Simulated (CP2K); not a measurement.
# FeO (Wuestite): single point with PBE

Crystal: FeO (Wuestite).

```
CELL_PARAMETERS angstrom
3.04820 0.00000 0.00000
1.52410 2.63982 0.00000
1.52410 0.87994 2.48884
ATOMIC_POSITIONS crystal
Fe 0.00000 0.00000 0.00000
O 0.50000 0.50000 0.50000
```

```yaml
Program: CP2K 2026.2
Task: single point
Functional: PBE
Potentials_or_basis: POTENTIAL_UZH Fe GTH-PBE-q16, O GTH-PBE-q6; TZVP-MOLOPT-PBE-GTH basis
Density_cutoff: 8163 eV
k_mesh: 11 × 11 × 11
Occupations: fermi-dirac, width 0.05 eV
Spin: collinear spin, ferromagnetic start
Starting_moments: "[4.5, 0.0] μB"
SCF_solver: diagonalisation with k points
Quickstep_method: GPW
EPS_DEFAULT: 1.0E-10
EPS_SCF: 1.0E-6
MAX_SCF: 150
SCF_GUESS: ATOMIC
k_points_reduced_by_the_point_group: yes
Mesh_centred_on_Gamma: yes
CHOLESKY: OFF
EPS_EIGVAL: 1.0E-7
MIXING_METHOD: PULAY_MIXING
MIXING_ALPHA: 0.4
NBUFFER: 6
NGRIDS: 5
Basis_sets: Fe TZVP-MOLOPT-PBE-GTH-q16, O TZVP-MOLOPT-PBE-GTH-q6
Potentials: Fe GTH-PBE-q16 of POTENTIAL_UZH, O GTH-PBE-q6 of POTENTIAL_UZH
MULTIPLICITY_of_the_start: 5
ADDED_MOS: "[13, 17]"
REL_CUTOFF_Ry: 60 Ry
MIXING_BETA_1/bohr: 1.5 1/bohr
CUTOFF_of_the_grids: 600 Ry
```

| Property | Result |
| --- | --- |
| Pressure | 0.4 GPa |
| Net moment | 4.00 μB per cell |
| Absolute moment | 4.02 μB per cell |
| Site moments | Fe +3.79; O +0.22 μB |
| Mulliken charges | Fe +1.33; O -1.33 e |

It took 88 s on 2 threads of AMD EPYC 9R45 96-Core Processor (Zen 5) (shared host), peak memory 0.44 GiB.

Caveat: Mulliken charges move with the basis; the basis of atomic orbitals isn't converged, which shifts pressures, moduli and gaps; a cell with one magnetic atom can't hold antiferromagnetic order, which such compounds often take.
